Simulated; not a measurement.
An input and the part of its output that reports the observables at the nuclei.

The cell is an entry of the Crystallography Open Database (COD).

```yaml
crystal:
  lattice:
    - [5.3102800018, -3.0661, 0.0]
    - [5.3102800018, 3.0661, 0.0]
    - [-3.5818286711, 0.0, 5.0423552903]
  atoms:
    - { symbol: Ba, position: [0.249, 0.249, 0.7456] }
    - { symbol: Ba, position: [0.751, 0.751, 0.2544] }
    - { symbol: Bi, position: [0.0, 0.0, 0.0] }
    - { symbol: Bi, position: [0.5, 0.5, 0.5] }
    - { symbol: O, position: [0.2611, 0.2611, 0.1947] }
    - { symbol: O, position: [0.7389, 0.7389, 0.8053] }
    - { symbol: O, position: [0.70653, 0.22253, 0.70223] }
    - { symbol: O, position: [0.77747, 0.29347, 0.29777] }
    - { symbol: O, position: [0.29347, 0.77747, 0.29777] }
    - { symbol: O, position: [0.22253, 0.70653, 0.70223] }
kpoints:
  mp_grid: { grid: [9, 9, 9] }
scf:
  occupations: { method: fermi_dirac, width: 0.05 }
hamiltonian:
  xc: pbe
  pseudopotentials: { kind: paw }
output:
  forces: true
  stress: true
  populations: true
  efg:
    quadrupole_moments_barn: { Ba: 0.236, Bi: -0.516, O: -0.02558 }
    contact_densities: true
```

```sh
dft run input.yaml --threads 4 --pin off --max-ram 8192MiB --backend cpu --events-out ev --progress --plain --runs-dir out
```

Of the output, the block on the nuclei alone is shown; the set-up, the SCF iterations, energies, forces and stress are cut. One atom of each set with nearly equal values is shown.

```
--- PAW observables at the nuclei: V_zz in 10²¹ V/m², potentials from the cell's mean, atoms counted from 1 ---
  atom   1  Ba V_zz =    -5.467113   η = 0.5682   by run symmetry: allowed   C_q = -31.1978 MHz
            electrostatic potential = -9626.834831 V   contact ρ = 2065457.206919 e/Å³
  atom   3  Bi V_zz =    -1.080361   η = 0.8259   by run symmetry: allowed   C_q = +13.4795 MHz
            electrostatic potential = -17831.208272 V   contact ρ = 17906807.064201 e/Å³
  atom   4  Bi V_zz =    -0.744730   η = 0.3467   by run symmetry: allowed   C_q = +9.2919 MHz
            electrostatic potential = -17831.198490 V   contact ρ = 17905679.495525 e/Å³
  atom   5  O  V_zz =   +10.331308   η = 0.0512   by run symmetry: allowed   C_q = -6.3901 MHz
            electrostatic potential = -628.114561 V   contact ρ = 2159.238232 e/Å³
  atom   7  O  V_zz =   +10.321474   η = 0.0041   by run symmetry: allowed   C_q = -6.3841 MHz
            electrostatic potential = -628.076283 V   contact ρ = 2159.227226 e/Å³
```

The run took 9.3 s of wall time (35 s of CPU time) and 1.5 GiB at its peak, on 4 threads of AMD EPYC 9R45 (Zen 5) (x86_64; 16 cores open to the job, memory cap 8.0 GiB, no GPU), a shared host with a load of 0.3 a core.

At this cell the principal stresses reach 5 GPa in size with PBE, which can matter for small gradients. The largest force is 0.4 eV/Å, so the atoms aren't at the calculated equilibrium and relaxing them would move these values. Spin–orbit coupling is left out, which by the program's warning shifts gradients at and beside heavy atoms such as Bi by some per cent, and by up to a factor of two. With a gap of 0.3 eV under a smearing of 0.05 eV the band edges are partly filled, so small gradients can hang on the smearing and the k-mesh.
